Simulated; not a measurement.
**Ni₃C, single point**

System: Ni₃C, a measured crystal structure (space group R-3c); the cell holds 8 atoms. Source: COD entry 1528750; the sample's temperature and pressure aren't taken into account, and it need not be the stable phase.

Theory: DFT, PBEsol, PAW, plane waves, scalar-relativistic in a development build ahead of 0.2.0.

Input file:

```yaml
crystal:
  lattice:
    - [2.27650137, 1.31433868, 4.30667]
    - [-2.27650137, 1.31433868, 4.30667]
    - [0.0, -2.62867736, 4.30667]
  atoms:
    - { symbol: Ni, position: [0.0833, 0.4167, 0.75], spin: 2.0 }
    - { symbol: Ni, position: [0.75, 0.0833, 0.4167], spin: -2.0 }
    - { symbol: Ni, position: [0.4167, 0.75, 0.0833], spin: 2.0 }
    - { symbol: Ni, position: [0.9167, 0.5833, 0.25], spin: 2.0 }
    - { symbol: Ni, position: [0.25, 0.9167, 0.5833], spin: -2.0 }
    - { symbol: Ni, position: [0.5833, 0.25, 0.9167], spin: 2.0 }
    - { symbol: C, position: [0.5, 0.5, 0.5] }
    - { symbol: C, position: [0.0, 0.0, 0.0] }
magnetization:
  spin_polarized: true
hamiltonian:
  xc: pbesol
  pseudopotentials: { kind: paw }
basis:
  ecutwfc: 420
kpoints:
  mp_grid: { grid: [5, 5, 5] }
scf:
  occupations: { method: fermi_dirac, width: 0.1 }
  lower_state_search: "off"
output:
  forces: true
  stress: true
```

What the program printed (shortened):

```
Pseudopotentials: kind: paw
Pseudopotential: Ni, paw, valence charge 18, recommended cutoff 420 eV (normal), Ni.paw
Pseudopotential: C, paw, valence charge 4, recommended cutoff 420 eV (normal), C.paw
Functional definition: PBEsol
Crystal: 8 atoms, lattice volume = 77.316 Å³
Basis set: ecut = 420 eV, 1545 PW (Γ), exchange–correlation on 72×72×72 points (8 copies of the dense FFT grid, shifted against one another)
Bands: 77, of which v1, the nominal top of the filled ones, is band 58 counted from 1 (57 counted from 0)
Symmetry: 4 space group operations
Space group: C2/c (ITA 15), of the structure as read, at distance tolerance 4.3e-5 Å
Magnetic group: BNS 15.85 (UNI 92), of the structure as read, at distance tolerance 4.3e-5 Å
k-points: 39 of 125
Non-local potential: Ni, projectors of the file, l = 0: 3, l = 1: 2, l = 2: 3, l = 3: 1
Non-local potential: C, projectors of the file, l = 0: 2, l = 1: 2, l = 2: 1
PAW frozen core: Ni, regenerated for the run's functional, and the local potential with it (the file was generated under x = pbe(κ = 0.804, μ = 0.2195149727645171), c = pbe(β = 0.06672455060314922))
PAW frozen core: C, regenerated for the run's functional, and the local potential with it (the file was generated under x = pbe(κ = 0.804, μ = 0.2195149727645171), c = pbe(β = 0.06672455060314922))
Initial density: superposition of atomic densities (chi_scale 0.1, normalization cell, long waves kept (reshape's long-wave potential 0.00 eV rms))
Starting moments: Σ|m| = 12 μB on 6 of 8 sites
Initial wavefunctions: pseudopotential atomic-orbital guess
Functional: x = pbesol(κ = 0.804, μ = 0.12345679012345678), c = pbesol(β = 0.046)
iter 1 solved again at ethr=2.86e-3 eV; its pass at ethr=3.10e-3 eV (dr2=3.32e0 eV) is discarded
SCF iter   1: F=—  HF=-35320.773129 eV  |F-HF|=—  |Δ(HF+E_count)|=         —  Δρ=1.70e-1 (↑1.53e-1 ↓1.70e-1)  dr2=3.32e0  dr2_m=1.73e1  M=1.209 μB ∫|m|=4.517 μB  β_m=0.30  ethr=2.86e-3  ⟨swp⟩=1.9  Hψ=26207  notcnv=0
Mixer restart at iter 1: flushing history
preconditioner: auto → Kerker (q_TF=auto, 2.919 Å⁻¹)  [metal: Δε(μ)=0.006 eV  Ē_g=11.405 eV  σ=0.100 eV  W_gap=0.02  n_scr=34 (ndim 8)  ℏωp=34.8 eV  f_vac=0.000  D(μ)=5.17/eV (n_scr^D=58)]
spin=Collinear: Kerker preconditioning applied to the charge; magnetization (m = ρ↑ − ρ↓) channel mixes plain (no charge-response kernel on spin).
spin-set hold released at iteration 1 (the charge has settled, or the pull on large starting moments outlasts its swing): the magnetisation degrees of freedom join the quasi-Newton model from the next iteration; the mixer history was flushed
SCF iter   2: F=—  HF=-35321.438000 eV  |F-HF|=—  |Δ(HF+E_count)|=   6.65e-1  Δρ=1.29e-1 (↑1.26e-1 ↓1.29e-1)  dr2=1.42e0  dr2_m=1.11e1  M=1.081 μB ∫|m|=3.894 μB  β_m=0.61  ethr=2.86e-3  ⟨swp⟩=2.0  Hψ=7356  notcnv=0
SCF iter   3: F=—  HF=-35323.870577 eV  |F-HF|=—  |Δ(HF+E_count)|=    2.43e0  Δρ=9.33e-2 (↑2.67e-2 ↓9.33e-2)  dr2=7.48e0  dr2_m=8.61e-1  M=0.099 μB ∫|m|=1.187 μB  β_m=0.52  ethr=1.23e-3  ⟨swp⟩=3.2  Hψ=11506  notcnv=0  defer=509
SCF iter   4: F=—  HF=-35323.305677 eV  |F-HF|=—  |Δ(HF+E_count)|=   5.65e-1  Δρ=5.18e-2 (↑5.18e-2 ↓2.19e-2)  dr2=3.04e0  dr2_m=1.81e-1  M=0.245 μB ∫|m|=0.731 μB  β_m=0.46  ethr=1.23e-3  ⟨swp⟩=3.0  Hψ=11204  notcnv=0  defer=700
SCF iter   5: F=—  HF=-35323.146708 eV  |F-HF|=—  |Δ(HF+E_count)|=   1.59e-1  Δρ=1.44e-2 (↑1.44e-2 ↓1.42e-2)  dr2=1.73e-1  dr2_m=5.81e-2  M=0.092 μB ∫|m|=0.447 μB  β_m=0.49  ethr=1.23e-3  ⟨swp⟩=2.6  Hψ=8031  notcnv=0  defer=706
SCF iter   6: F=—  HF=-35323.153860 eV  |F-HF|=—  |Δ(HF+E_count)|=   7.15e-3  Δρ=5.95e-3 (↑5.95e-3 ↓4.76e-3)  dr2=3.40e-2  dr2_m=4.70e-3  M=0.020 μB ∫|m|=0.139 μB  β_m=0.72  ethr=1.49e-4  ⟨swp⟩=2.4  Hψ=8693  notcnv=0  defer=706
SCF iter   7: F=—  HF=-35323.155028 eV  |F-HF|=—  |Δ(HF+E_count)|=   1.17e-3  Δρ=1.83e-3 (↑1.83e-3 ↓1.12e-3)  dr2=3.49e-3  dr2_m=3.56e-4  M=0.007 μB ∫|m|=0.040 μB  β_m=0.76  ethr=2.93e-5  ⟨swp⟩=2.5  Hψ=7921  notcnv=0  defer=706
SCF iter   8: F=—  HF=-35323.154800 eV  |F-HF|=—  |Δ(HF+E_count)|=   2.28e-4  Δρ=4.79e-4 (↑4.01e-4 ↓4.79e-4)  dr2=3.06e-4  dr2_m=1.30e-5  M=0.001 μB ∫|m|=0.008 μB  β_m=0.88  ethr=3.01e-6  ⟨swp⟩=2.0  Hψ=7392  notcnv=0  defer=706
SCF iter   9: F=—  HF=-35323.154832 eV  |F-HF|=—  |Δ(HF+E_count)|=   3.22e-5  Δρ=1.72e-4 (↑1.09e-4 ↓1.72e-4)  dr2=3.27e-5  dr2_m=2.09e-6  M=0.001 μB ∫|m|=0.003 μB  β_m=0.86  ethr=2.64e-7  ⟨swp⟩=2.5  Hψ=8041  notcnv=0  defer=706
SCF iter  10: F=—  HF=-35323.154816 eV  |F-HF|=—  |Δ(HF+E_count)|=   1.59e-5  Δρ=5.98e-5 (↑5.98e-5 ↓4.85e-5)  dr2=5.93e-6  dr2_m=3.67e-7  M=0.001 μB ∫|m|=0.001 μB  β_m=0.93  ethr=2.82e-8  ⟨swp⟩=2.1  Hψ=7455  notcnv=0  defer=706
SCF iter  11: F=—  HF=-35323.154816 eV  |F-HF|=—  |Δ(HF+E_count)|=   1.51e-7  Δρ=2.45e-5 (↑2.45e-5 ↓1.90e-5)  dr2=8.84e-7  dr2_m=6.02e-8  M=0.000 μB ∫|m|=0.000 μB  β_m=0.96  ethr=5.11e-9  ⟨swp⟩=1.1  Hψ=5312  notcnv=0  defer=706
SCF iter  12: F=—  HF=-35323.154816 eV  |F-HF|=—  |Δ(HF+E_count)|=   1.97e-8  Δρ=1.96e-5 (↑1.96e-5 ↓1.76e-5)  dr2=8.42e-7  dr2_m=3.23e-9  M=0.000 μB ∫|m|=0.000 μB  β_m=0.98  ethr=7.62e-10  ⟨swp⟩=2.3  Hψ=8478  notcnv=0  defer=706
SCF iter  13: F=—  HF=-35323.154816 eV  |F-HF|=—  |Δ(HF+E_count)|=   3.57e-8  Δρ=1.03e-5 (↑1.03e-5 ↓9.46e-6)  dr2=2.39e-7  dr2_m=1.09e-9  M=0.000 μB ∫|m|=0.000 μB  β_m=0.99  ethr=7.26e-10  ⟨swp⟩=1.0  Hψ=5300  notcnv=0  defer=706
iter 14 did not close the SCF: its close was put off for a magnetic moment that had not settled (scf_convergence_deferred on its scf_iter line)
SCF iter  14: F=-35323.154816 eV  HF=-35323.154816 eV  |F-HF|=4.23e-9  |Δ(HF+E_count)|=   1.48e-8  Δρ=1.99e-6 (↑1.19e-6 ↓1.99e-6)  dr2=4.82e-9  dr2_m=1.30e-10  M=0.000 μB ∫|m|=0.000 μB  β_m=1.00  ethr=8.62e-11  ⟨swp⟩=3.4  Hψ=16090  notcnv=0
SCF iter  15: F=-35323.154816 eV  HF=-35323.154816 eV  |F-HF|=5.24e-10  |Δ(HF+E_count)|=  6.04e-10  Δρ=6.00e-7 (↑4.25e-7 ↓6.00e-7)  dr2=5.46e-10  dr2_m=1.19e-11  M=0.000 μB ∫|m|=0.000 μB  ethr=4.15e-12  ⟨swp⟩=1.5  Hψ=14014  notcnv=0
WARN: the starting moments were not kept: the SCF closed with an absolute magnetisation of 4.9e-6 μB, where they sum to 12 μB in size (6 sites). That is at most 0.1 of that sum. Measured as dr2_m measures the in/out step, that magnetisation stands 1.0e-11 eV from none, at or under the dr2_threshold of 1.0e-7 eV: it is no larger than a step whose dr2_m would equal this threshold. The system may hold no moment; this SCF shows only that its start led to no more than that. [...]
SCF 1 converged in 15 iterations: F = -35323.154816 eV  dr2 = 5.46e-10
  greatest PAW one-centre occupation: 1.001 electrons in one spin orbital (limit 2), on the Ni atom at site 3 (counted from 0), in its partial waves of l = 1
SCF converged after 15 iterations
Magnetization: 0.0000 μB (58.0000 up, 58.0000 down)
Absolute magnetization: 0.0000 μB (∫|ρ↑−ρ↓|, with the PAW one-centre terms)
Spin contamination: 0.0000 ħ² per cell (⟨S²⟩ above its minimum at these occupations)
Per-site moments (μB) at R_I (Å): [(5.7240e-7, 0.7676), (1.0223e-6, 0.7676), (5.7240e-7, 0.7676), (5.7240e-7, 0.7676), (1.0223e-6, 0.7676), (5.7240e-7, 0.7676), (-3.5540e-8, 0.7676), (-3.5540e-8, 0.7676)]
Free energy (F): -35323.154816 eV
Harris-Foulkes:  -35323.154816 eV  (|F-HF|=5.24e-10)
Internal energy: -35322.983729 eV  (E = F + TS)
E sigma→0 (E₀):  -35323.069272 eV
Entropy (-TS):   -0.171087 eV (-21.386 meV/atom)
Fermi energy:    17.247517 eV
--- Per-component energies (eV) ---
  E_band       = -1758.604464
  E_kinetic    = 1880.111188
  E_local      = -21761.765696  (includes V_loc(G=0)·N_el)
  E_nonlocal   = 3880.727303
  E_hartree    = 9091.250472
  E_xc         = -604.423137
  E_vxc        = -777.518393  (∫ρ·V_xc dr)
  E_paw        = -9764.700603  (= ΣΔE_a)
  E_vpaw       = -3162.660618  (= ΣTr[D̂ρ^β])
  E_aug_tail   = 0.002958  (compensation charges beyond the density's cutoff)
  E_ewald      = -18045.412148
  E_core_change = 1.225934  (= ΣΔE_core)
  E_smearing   = -0.171087  (= −TS)
  E_closure    = -0.000000  (closes the sum)
  Σ components = -35323.154816   (vs F -35323.154816, Δ=0.00e0)
--- Forces (eV/Å), atoms counted from 1 ---
  atom   1  Ni    -0.23576398     0.00000059    -0.00000032
  atom   2  Ni     0.11788449    -0.20418192     0.00000000
  atom   3  Ni     0.11788148     0.20417789     0.00000032
  atom   4  Ni     0.23576398    -0.00000059     0.00000032
  atom   5  Ni    -0.11788449     0.20418192    -0.00000000
  atom   6  Ni    -0.11788148    -0.20417789    -0.00000032
  atom   7  C     -0.00000000     0.00000000     0.00000000
  atom   8  C      0.00000000     0.00000000     0.00000000
  max |Σ_I F_I| component: 1.39e-17 eV/Å
--- Stress (GPa, compression-positive) ---
       -2.187265       0.000010      -0.000019
        0.000010      -2.187276      -0.000011
       -0.000019      -0.000011      -2.896245
  P = ⅓ Tr σ = -2.4236 GPa (-24.236 kbar)
```

The log names the space group C2/c, not the crystal's R-3c, as the starting moments make like atoms unequal.

The program warns that the starting moments weren't kept.

The run took 20 s on 2 threads of Arm Neoverse V2, on a shared host, peak memory 0.62 GiB.
